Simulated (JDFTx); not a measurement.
# Ge2Mo (I4/mmm) in JDFTx: reference runs

Reference runs on Ge2Mo: the cell as given.

Everything below comes from runs of JDFTx 1.7.0 (patched build). Logs are shortened: lines on timing, memory, paths and dates and some standing lists are left out, and cuts for length are marked. The log counts tension as positive stress, the text compression.

**1. The structure**

The structure is tetragonal, space group I4/mmm (No. 139). Conventional cell: a = 3.320 Å, b = 3.320 Å, c = 8.186 Å, α = 90.00°, β = 90.00°, γ = 90.00°. Around Mo (site symmetry 4/mmm) lie 10 Ge at 2.70 to 2.77 Å. Around Ge (site symmetry 4mm) lie 5 Ge at 2.65 to 2.76 Å and 5 Mo at 2.70 to 2.77 Å.

The cell comes from a database or a generator and needn't be the stable form of this composition.

**2. Single point, PBEsol**

The input, Ge2Mo.in:

```
lattice \
   -3.1371276582     3.1371276582     3.1371276582 \
    3.1371276582    -3.1371276582     3.1371276582 \
    7.7350074415     7.7350074415    -7.7350074415
coords-type Lattice
ion Mo     0.0000000000     0.0000000000     0.0000000000 1
ion Ge     0.3383257100     0.3383257100     0.0000000000 1
ion Ge     0.6616742900     0.6616742900     0.0000000000 1

ion-species pseudo/Mo.upf
ion-species pseudo/Ge.upf
elec-cutoff 40 320
elec-ex-corr gga-PBEsol
kpoint-folding 11 11 11
elec-smearing Fermi 0.0018374661
elec-n-bands 29
electronic-SCF nIterations 100 energyDiffThreshold 1e-09
electronic-minimize nIterations 30 energyDiffThreshold 1e-7
converge-empty-states yes
forces-output-coords Cartesian

dump-name run.$VAR
dump End Ecomponents EigStats BandEigs Kpoints Forces Stress
```

Potentials or basis: PseudoDojo-SR-PBEsol-0.4.1-standard with smoothed tails.

Launch:

```console
> jdftx -c 1 -i Ge2Mo.in -o Ge2Mo.out
```

What it wrote:

```text
*************** JDFTx 1.7.0 (patched build) ***************

Input parsed successfully to the following command list (including defaults):
[... the input with its defaults ...]

---------- Setting up symmetries ----------

Non-trivial transmission matrix:
[   1   0   0  ]
[   0   1   0  ]
[   1   1   1  ]
with reduced lattice vectors:
[      0.000000      6.274255      3.137128  ]
[      6.274255      0.000000      3.137128  ]
[      0.000000      0.000000     -7.735007  ]

Found 16 point-group symmetries of the bravais lattice
Found 16 space-group symmetries with basis
Applied RMS atom displacement 0 bohrs to make symmetries exact.

---------- Initializing the Grid ----------
R =
[     -3.13713      3.13713      3.13713  ]
[      3.13713     -3.13713      3.13713  ]
[      7.73501      7.73501     -7.73501  ]
unit cell volume = 304.498
G =
[ 3.7869e-18    1.00142   0.406153  ]
[    1.00142 3.7869e-18   0.406153  ]
[    1.00142    1.00142 -1.36534e-17  ]
Minimum fftbox size, Smin = [  72  72  72  ]
Chosen fftbox size, S = [  72  72  72  ]

---------- Initializing tighter grid for wavefunction operations ----------
R =
[     -3.13713      3.13713      3.13713  ]
[      3.13713     -3.13713      3.13713  ]
[      7.73501      7.73501     -7.73501  ]
unit cell volume = 304.498
G =
[ 3.7869e-18    1.00142   0.406153  ]
[    1.00142 3.7869e-18   0.406153  ]
[    1.00142    1.00142 -1.36534e-17  ]
Minimum fftbox size, Smin = [  52  52  52  ]
Chosen fftbox size, S = [  54  54  54  ]

---------- Exchange Correlation functional ----------
Initalized PBEsol GGA exchange.
Initalized PBEsol GGA correlation.

---------- Setting up pseudopotentials ----------
Width of ionic core gaussian charges (only for fluid interactions / plotting) set to 0

Reading pseudopotential file 'pseudo/Mo.upf':
  'Mo' pseudopotential, 'PBESOL' functional
  Generated using ONCVPSP code by D. R. Hamann
  14 valence electrons, 4 orbitals, 6 projectors, 1001 radial grid points, with lMax = 2
    4S    l: 0   occupation:  2.0   eigenvalue: -2.363064
    4P    l: 1   occupation:  6.0   eigenvalue: -1.413234
    4D    l: 2   occupation:  5.0   eigenvalue: -0.138516
    5S    l: 0   occupation:  1.0   eigenvalue: -0.151378
  Core radius for overlap checks: 1.35 bohrs.

Reading pseudopotential file 'pseudo/Ge.upf':
  'Ge' pseudopotential, 'PBESOL' functional
  Generated using ONCVPSP code by D. R. Hamann
  14 valence electrons, 3 orbitals, 6 projectors, 1001 radial grid points, with lMax = 2
    3D    l: 2   occupation: 10.0   eigenvalue: -1.077211
    4S    l: 0   occupation:  2.0   eigenvalue: -0.431575
    4P    l: 1   occupation:  2.0   eigenvalue: -0.143216
  Core radius for overlap checks: 1.83 bohrs.

Initialized 2 species with 3 total atoms.

Folded 1 k-points by 11x11x11 to 1331 k-points.

---------- Setting up k-points, bands, fillings ----------
Reduced to 126 k-points under symmetry.
Computing the number of bands and number of electrons
Calculating initial fillings.
nElectrons:  42.000000   nBands: 29   nStates: 126

----- Setting up reduced wavefunction bases (one per k-point) -----
average nbasis = 3679.065 , ideal nbasis = 3679.333

---------- Setting up ewald sum ----------
Optimum gaussian width for ewald sums = 2.286507 bohr.
Real space sum over 1573 unit cells with max indices [  5  5  6  ]
Reciprocal space sum over 3375 terms with max indices [  7  7  7  ]

---------- Allocating electronic variables ----------
Initializing wave functions:  linear combination of atomic orbitals
Note: number of bands (29) exceeds available atomic orbitals (28)
Mo pseudo-atom occupations:   s ( 2 2 )  p ( 6 )  d ( 4 )
Ge pseudo-atom occupations:   s ( 2 )  p ( 2 )  d ( 10 )
	FillingsUpdate:  mu: +0.763222012  nElectrons: 42.000000
LCAOMinimize: Iter:   0  F: -227.9188822223163982  |grad|_K:  5.875e-03  alpha:  1.000e+00
	FillingsUpdate:  mu: +0.607435270  nElectrons: 42.000000
LCAOMinimize: Iter:   1  F: -228.2415023822256614  |grad|_K:  2.506e-03  alpha:  3.206e-01  linmin:  2.545e-01  cgtest: -1.028e+00
LCAOMinimize: 	Bad step direction: g.d > 0.
[... 10 lines of inner loops ...]
LCAOMinimize: 	Predicted alpha/alphaT>3.000000, increasing alphaT to 7.428803e-01.
	FillingsUpdate:  mu: +0.682025300  nElectrons: 42.000000
LCAOMinimize: Iter:   6  F: -228.3176799212787671  |grad|_K:  2.963e-07  alpha:  8.096e-01  linmin:  1.157e-04  cgtest: -1.060e-02
LCAOMinimize: Converged (|Delta F|<1.000000e-06 for 2 iters).

-------- Electronic minimization -----------
Will mix electronic density at each iteration.
	FillingsUpdate:  mu: +0.682025300  nElectrons: 42.000000
	FillingsUpdate:  mu: +0.671500547  nElectrons: 42.000000
SCF: Cycle:  0   F: -228.412411193895963   dF: -9.473e-02   |Residual|: 8.624e-02   |deigs|: 1.279e-01
	FillingsUpdate:  mu: +0.658025024  nElectrons: 42.000000
SCF: Cycle:  1   F: -228.420028598997817   dF: -7.617e-03   |Residual|: 3.621e-02   |deigs|: 1.422e-02
	FillingsUpdate:  mu: +0.661760496  nElectrons: 42.000000
SCF: Cycle:  2   F: -228.422825683085932   dF: -2.797e-03   |Residual|: 2.020e-02   |deigs|: 6.726e-03
	FillingsUpdate:  mu: +0.659674932  nElectrons: 42.000000
SCF: Cycle:  3   F: -228.423069880162728   dF: -2.442e-04   |Residual|: 5.355e-03   |deigs|: 3.722e-03
	FillingsUpdate:  mu: +0.659902908  nElectrons: 42.000000
SCF: Cycle:  4   F: -228.423075197389608   dF: -5.317e-06   |Residual|: 8.730e-04   |deigs|: 4.298e-04
	FillingsUpdate:  mu: +0.659792064  nElectrons: 42.000000
SCF: Cycle:  5   F: -228.423076408036195   dF: -1.211e-06   |Residual|: 2.783e-04   |deigs|: 1.136e-04
	FillingsUpdate:  mu: +0.659823212  nElectrons: 42.000000
SCF: Cycle:  6   F: -228.423076598951809   dF: -1.909e-07   |Residual|: 1.302e-04   |deigs|: 3.400e-05
	FillingsUpdate:  mu: +0.659824824  nElectrons: 42.000000
SCF: Cycle:  7   F: -228.423076636276619   dF: -3.732e-08   |Residual|: 8.318e-05   |deigs|: 1.709e-05
	FillingsUpdate:  mu: +0.659821790  nElectrons: 42.000000
SCF: Cycle:  8   F: -228.423076652651758   dF: -1.638e-08   |Residual|: 1.939e-05   |deigs|: 1.013e-05
	FillingsUpdate:  mu: +0.659821279  nElectrons: 42.000000
SCF: Cycle:  9   F: -228.423076656149107   dF: -3.497e-09   |Residual|: 7.108e-06   |deigs|: 3.413e-06
	FillingsUpdate:  mu: +0.659821511  nElectrons: 42.000000
SCF: Cycle: 10   F: -228.423076657513207   dF: -1.364e-09   |Residual|: 3.350e-06   |deigs|: 3.199e-06
	FillingsUpdate:  mu: +0.659821576  nElectrons: 42.000000
SCF: Cycle: 11   F: -228.423076657942204   dF: -4.290e-10   |Residual|: 2.690e-06   |deigs|: 2.911e-06
	FillingsUpdate:  mu: +0.659821581  nElectrons: 42.000000
SCF: Cycle: 12   F: -228.423076658129162   dF: -1.870e-10   |Residual|: 5.098e-07   |deigs|: 2.439e-06
SCF: Converged (|Delta E|<1.000000e-09 for 2 iters).

Setting wave functions to eigenvectors of Hamiltonian
Converging empty states (this may take a while): |deigs|: 1.442e-04

# Stress tensor in Cartesian coordinates [Eh/a0^3]:
[  9.52508e-05            0            0  ]
[            0  9.52508e-05            0  ]
[            0            0  2.37071e-05  ]

# Ionic positions in lattice coordinates:
ion Mo   0.000000000000000   0.000000000000000   0.000000000000000 1
ion Ge   0.338325710000000   0.338325710000000   0.000000000000000 1
ion Ge   0.661674290000000   0.661674290000000   0.000000000000000 1

# Forces in Cartesian coordinates:
force Mo  -0.000000000000000  -0.000000000000000   0.000000000000000 1
force Ge   0.000000000000000  -0.000000000000000  -0.001343610068051 1
force Ge   0.000000000000000   0.000000000000000   0.001343610068051 1

# Energy components:
   Eewald =     -181.6895548170201664
       EH =       48.3017602618382114
     Eloc =     -132.3992884149054703
      Enl =      -86.0253427847679291
      Exc =      -53.5810852209705146
 Exc_core =       20.2826643212571867
       KE =      156.6880020945580156
-------------------------------------
     Etot =     -228.4228445600107023
       TS =        0.0002320981184724
-------------------------------------
        F =     -228.4230766581291618

IonicMinimize: Iter:   0  F: -228.423076658129162  |grad|_K:  6.334e-04
IonicMinimize: None of the convergence criteria satisfied after 0 iterations.

#--- Lowdin population analysis ---
# oxidation-state Mo +0.019
# oxidation-state Ge +0.048 +0.048

Dumping 'run.eigStats' ...
	eMin: -1.572913 at state 0 ( [ +0.000000 +0.000000 +0.000000 ] spin 0 )
	HOMO: +0.659632 at state 123 ( [ +0.363636 -0.363636 +0.454545 ] spin 0 )
	mu  : +0.659822
	LUMO: +0.660820 at state 120 ( [ +0.363636 -0.454545 +0.454545 ] spin 0 )
	eMax: +1.119498 at state 3 ( [ +0.000000 +0.000000 +0.272727 ] spin 0 )
	HOMO-LUMO gap: +0.001188
	Optical gap  : +0.013247 at state 120 ( [ +0.363636 -0.454545 +0.454545 ] spin 0 )
Done!
```

Wall time 18 min (1 thread of Intel Xeon Platinum 8259CL at 2.50GHz (Skylake/Cascade Lake), shared host); peak memory 0.67 GiB.

What came out:

```
Free energy            : -6215.7086 eV
Pressure               : -2.1 GPa
Largest force          : 0.069 eV/Å
Band gap on the k mesh : none (metal or under the smearing width)
```

Forces in eV/Å, atoms in the order of the input:
```
Mo   0.000  0.000  0.000
Ge   0.000  0.000 -0.069
Ge   0.000  0.000  0.069
```
